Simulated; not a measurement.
Structure: a 7-atom cell of Al4C3 (R-3m) from a materials database, at its r2SCAN minimum. The symmetry is R-3m (No. 166, trigonal); conventional cell a = 3.337 Å, c = 24.947 Å, 11.46 Å³ an atom. Around Al lie 4 C at 1.96–2.16 Å; around Al lie 4 C at 1.91–2.17 Å; around C lie 5 Al at 1.91–2.16 Å; around C lie 6 Al at 2.17 Å.

```yaml
crystal:
  lattice:
    - [1.66851, 0.96332, 8.31552]
    - [-1.66851, 0.96332, 8.31552]
    - [0.00000, -1.92663, 8.31552]
  atoms:
    - { symbol: Al, position: [0.86989, 0.86989, 0.86989] }
    - { symbol: Al, position: [0.13011, 0.13011, 0.13011] }
    - { symbol: Al, position: [0.70652, 0.70652, 0.70652] }
    - { symbol: Al, position: [0.29348, 0.29348, 0.29348] }
    - { symbol: C, position: [0.78325, 0.78325, 0.78325] }
    - { symbol: C, position: [0.21675, 0.21675, 0.21675] }
    - { symbol: C, position: [0.00000, 0.00000, 0.00000] }
```

The questions ask for values computed with an electronic-structure code on this geometry. No spin polarisation and no zero-point or thermal motion.

Given (8×8×8 mesh): PBE gives an indirect gap of 1.34 eV, from Γ to L; the least direct gap is 2.01 eV at L.

(1) Estimate the gap with r2SCAN on 8×8×8.

(2) Estimate the gap with HSE06 on 6×6×6.

(3) Estimate the gap with PBE0 on 6×6×6.

(4) How do the levels compare, in gap and in cost?

## Answers

(1) r2SCAN gives an indirect gap of 1.70 eV, from Γ to L; the least direct gap is 2.40 eV at L. The gap differs by +0.36 eV from PBE's.

(2) HSE06 gives an indirect gap of 2.16 eV, from Γ to L; the least direct gap is 2.90 eV at L. The gap differs by +0.82 eV from PBE's.

(3) With PBE0 the valence top lies at Γ and the conduction bottom at L, 2.86 eV higher; the smallest vertical gap, at L, is 3.60 eV. The gap differs by +1.52 eV from PBE's.

(4) r2SCAN covers 45 % of the step from PBE to HSE06, while HSE06 needs about 22 times r2SCAN's cost (on a coarser mesh). All these functionals give a gap of the same kind, indirect.

Wall times with 7 atoms in the input: PBE band structure, 2.5 s; r2SCAN single point, 4.8 s; PBE relaxation, 11 s; r2SCAN relaxation, 17 s; PBE0 single point, 1.7 min; HSE06 single point, 1.8 min. They ran on 4 threads of Arm Neoverse V1. Launch command: `dft run input.yaml --threads 4 --pin off --max-ram 5529MiB --backend cpu --events-out ev --progress --plain --runs-dir out`. Each time covers all that its run computed. The hosts were shared with other jobs. The program was a development build.
